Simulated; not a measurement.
Input and command of a calculation (plane waves; scalar-relativistic PAW potentials unless the input names others):

```yaml
crystal:
  lattice:
    - [1.90155, -1.90155, 0.0]
    - [1.90155, 0.0, -1.90155]
    - [8.556975, 6.655425, 7.6062]
  atoms:
    - { symbol: Rh, position: [0.6250083333, 0.6666666667, 0.0833166667] }
    - { symbol: Rh, position: [-0.458325, 0.0, 0.91665] }
    - { symbol: Rh, position: [0.2083416667, 0.3333333333, 0.2499833333] }
    - { symbol: Rh, position: [0.3750083333, 0.6666666667, 0.5833166667] }
    - { symbol: Rh, position: [-0.208325, 0.0, 0.41665] }
    - { symbol: Rh, position: [-0.0416583333, 0.3333333333, 0.7499833333] }
basis:
  ecutwfc: 420
kpoints:
  mp_grids: { grid: [20, 20, 4] }
hamiltonian:
  xc: pbe
scf:
  occupations: { method: gaussian, width: 0.15 }
  max_iter: 100
output:
  forces: true
  eigenvalues: true
  stress: true
```

```bash
dft run input.yaml --threads 2 --pin off --max-ram 5120MiB --backend cpu --events-out ev --progress --plain --runs-dir out
```

Task: What will the program do with this input?

Result: The program refuses it, because of a misspelt key (the key kpoints.mp_grid typed as mp_grids). With the key spelt rightly it is accepted.

Abridged log:
```
Error: YAML parse error: error: line 16 column 3: unknown field `mp_grids`, expected one of mp_grid, list, band_path, initial_grid, further_shifts
  --> <input>:16:3
   |
14 |   ecutwfc: 420
15 | kpoints:
16 |   mp_grids: { grid: [20, 20, 4] }
   |   ^ unknown field `mp_grids`, expected one of mp_grid, list, band_path, initial_grid, further_shifts
17 | hamiltonian:
18 |   xc: pbe
   |
```